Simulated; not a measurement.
## HgO: strain energy, fitted

HgO, I4/mmm, a = 3.380 Å, c = 4.947 Å. This isn't the usual stable structure of the compound. The program: PBEsol, PAW, 420 eV, Γ-centred 12×12×8 mesh on 4 atoms, Gaussian smearing 0.10 eV; no spin polarisation. Series: biaxial strain in the a-b plane, c and atoms relaxed; x is the strain in per cent. y is the free energy over the unstrained cell, V0 = 14.127 Å³/atom.

| x (%) | y (meV/atom) |
| --- | --- |
| -6.0 | ? |
| -4.0 | 22.71 |
| -2.0 | 4.16 |
| 0.0 | 0.00 |
| 2.0 | -0.02 |
| 4.0 | 1.64 |
| 6.0 | 5.85 |

Fit y = c2 x² + c3 x³ to the other rows, turn c2 into a modulus, and predict the missing energy.

Least squares on the rows shown. y = 0.85592 x² − 0.12322 x³. In eV per unit strain² c2 is 8.559; M is the biaxial modulus (E = M V0 ε²): 8.559 × 160.2 / (14.127) = 97 GPa. With a term in x⁴ added, the coefficient of x² becomes 0.4415, 48 % less, which shows how far this figure hangs on the form. At x = -6.0 the fit asked for gives 57.43 meV/atom. The run gave 62.92 meV/atom, so the fit is 5.49 meV/atom too low, 8.7 % of the span of the series, against an rms of 2.34 meV/atom on the fitted rows. The row lies outside the fitted range. With a term in x⁴ added, a fit to the same known rows predicts 77.63 meV/atom, which misses by about as much or more on the other side: the known rows don't fix the higher terms.

Spin–orbit coupling is left out, which can shift energies with elements as heavy as these.

Wall-clock times with 4 atoms in the input, where recorded: PBEsol single point, 11 s; PBEsol cell relaxation (6 runs), 45 to 66 s each. They ran on one thread (processor not recorded). Each time covers all that its run computed. The program was a development build.
